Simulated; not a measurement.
# SrC₂: do energies and stresses tell the same story?

These are results of DFT r2SCAN, scalar-relativistic, plane waves, PAW, not measurements.

Settings: cutoff 500 eV, Γ-centred mesh 6×6×4 on the computed 6-atom cell, Gaussian smearing of 0.02 eV; no spin polarisation.

Relaxed cell: C2/c, a = 7.042 Å, b = 4.451 Å, c = 7.719 Å, α = 90.00°, β = 107.22°, γ = 90.00°, 6 atoms in the primitive cell. Whether it is the stable form of this composition wasn't checked.

Energies at zero smearing and pressures from the stress tensor, at volumes with shape and atoms relaxed:
```csv
V (Å³/atom),E − E(first) (meV/atom),P (GPa)
16.948,0.00,7.78
17.525,-23.56,5.35
18.103,-39.03,3.29
18.681,-47.60,1.55
19.259,-50.32,0.00
19.837,-47.90,-1.33
20.414,-41.17,-2.43
21.185,-26.24,-3.77
```

**Question.** Check P = −dE/dV between neighbouring volumes, and get the bulk modulus from the pressures alone.

**Answer.** With 1 eV/Å³ = 160.2 GPa:
```json
{"middle V (Å³/atom)": "17.237", "−ΔE/ΔV (GPa)": "6.534", "mean P (GPa)": "6.569"}
{"middle V (Å³/atom)": "17.814", "−ΔE/ΔV (GPa)": "4.290", "mean P (GPa)": "4.323"}
{"middle V (Å³/atom)": "18.392", "−ΔE/ΔV (GPa)": "2.376", "mean P (GPa)": "2.420"}
{"middle V (Å³/atom)": "18.970", "−ΔE/ΔV (GPa)": "0.754", "mean P (GPa)": "0.774"}
{"middle V (Å³/atom)": "19.548", "−ΔE/ΔV (GPa)": "-0.670", "mean P (GPa)": "-0.666"}
{"middle V (Å³/atom)": "20.125", "−ΔE/ΔV (GPa)": "-1.866", "mean P (GPa)": "-1.883"}
{"middle V (Å³/atom)": "20.799", "−ΔE/ΔV (GPa)": "-3.105", "mean P (GPa)": "-3.100"}
```

The two differ by 0.04 GPa at most. The mean of two end pressures misses the average over a step by about ΔV² P″/12, up to 0.03 GPa here; with that taken off 0.03 GPa remains, from the finite cutoff, the mesh or the relaxation's tolerance. Around V = 19.259 Å³/atom, the two neighbours give B = −V ΔP/ΔV = 19.259 × 2.88 / 1.156 = 48.0 GPa, against B0 = 47.0 GPa from the Birch–Murnaghan fit of the energies.

Cost: 9 runs of about 20 core-minutes in all, on Arm Neoverse V1 (shared hosts).